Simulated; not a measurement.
Runs of the program on Ta2Se. Symmetry: P4/nmm, No. 129, tetragonal system. Conventional cell: a = 3.375 Å, b = 3.375 Å, c = 9.832 Å, α = 90.00°, β = 90.00°, γ = 90.00°. Ta (site symmetry 4mm) is surrounded by 9 Ta at 2.83 to 3.17 Å and 1 Se at 2.84 Å. Ta (site symmetry 4mm) is surrounded by 4 Se at 2.67 Å and 4 Ta at 2.90 Å. Around Se (site symmetry 4mm) lie 5 Ta at 2.67 to 2.84 Å.

```tsv
task	level	potentials or basis	k mesh	cutoff (eV)	smearing	basis error allowed	mesh quality	gap on the mesh (eV)	pressure (GPa)	largest force (eV/Å)
phonons	PBEsol	all-electron LAPW, scalar-relativistic	8 × 8 × 3	273	fermi-dirac 0.05 eV	0.002 eV/atom	not flagged	none	-	0.17
single point	PBEsol	all-electron LAPW, scalar-relativistic	5 × 5 × 2	251	fermi-dirac 0.03 eV	0.002 eV/atom	coarse	none	-2.9	(a)
density of states	PBEsol	all-electron PAW datasets made for the crystal	8 × 8 × 3	420	fermi-dirac 0.05 eV	-	not flagged	none	-2.9	0.17
single point	PBEsol	all-electron LAPW, scalar-relativistic	8 × 8 × 3	274	fermi-dirac 0.05 eV	0.001 eV/atom	not flagged	none	-2.9	0.17
band structure	PBEsol	all-electron LAPW, scalar-relativistic	8 × 8 × 3	251	fermi-dirac 0.05 eV	0.002 eV/atom	not flagged	-	-2.9	0.17
band structure	r2SCAN	all-electron LAPW, scalar-relativistic	8 × 8 × 3	251	fermi-dirac 0.05 eV	0.002 eV/atom	not flagged	-	0.7	0.16
band structure	LDA	all-electron LAPW, scalar-relativistic	8 × 8 × 3	251	fermi-dirac 0.05 eV	0.002 eV/atom	not flagged	-	-6.7	(b)
```

Alike in all rows: no spin polarisation; cell as given.

**Question.** Fill in the values left out.

**Answer.** (a) 0.22; (b) 0.31.

Caveats: some runs use coarse meshes; a metal's response needs a denser mesh (some runs); the k mesh is thin for a metal, which can move the energy by tens of meV per atom (some runs); the program warned that the printed levels may be off, so bands, gaps and densities of states are rough (some runs).

A k mesh can miss the band edges, and the runs leave out spin-orbit coupling on Se, Ta.

A gap of «none» marks a metal or a gap under the smearing width.

Not every run made on this cell is shown here.

Timing: 7 timed runs behind this needed 17 s to 15 min of wall time each (median 1.8 min), on 4 threads of Arm Neoverse N1 or Arm Neoverse V1. Of these: PBEsol single point (2 runs, 6 atoms), 17 to 80 s each; LDA band structure (6 atoms), 1.8 min; PBEsol band structure (6 atoms), 1.8 min; r2SCAN band structure (6 atoms), 1.9 min; PBEsol phonon run, 15 min. Launch command: `dft run input.yaml --threads 4 --pin off --max-ram 12288MiB --backend cpu --events-out ev --progress --plain --runs-dir out`. The times give a sense of scale, and aren't a controlled comparison. The hosts were shared with other jobs. The program was a development build.
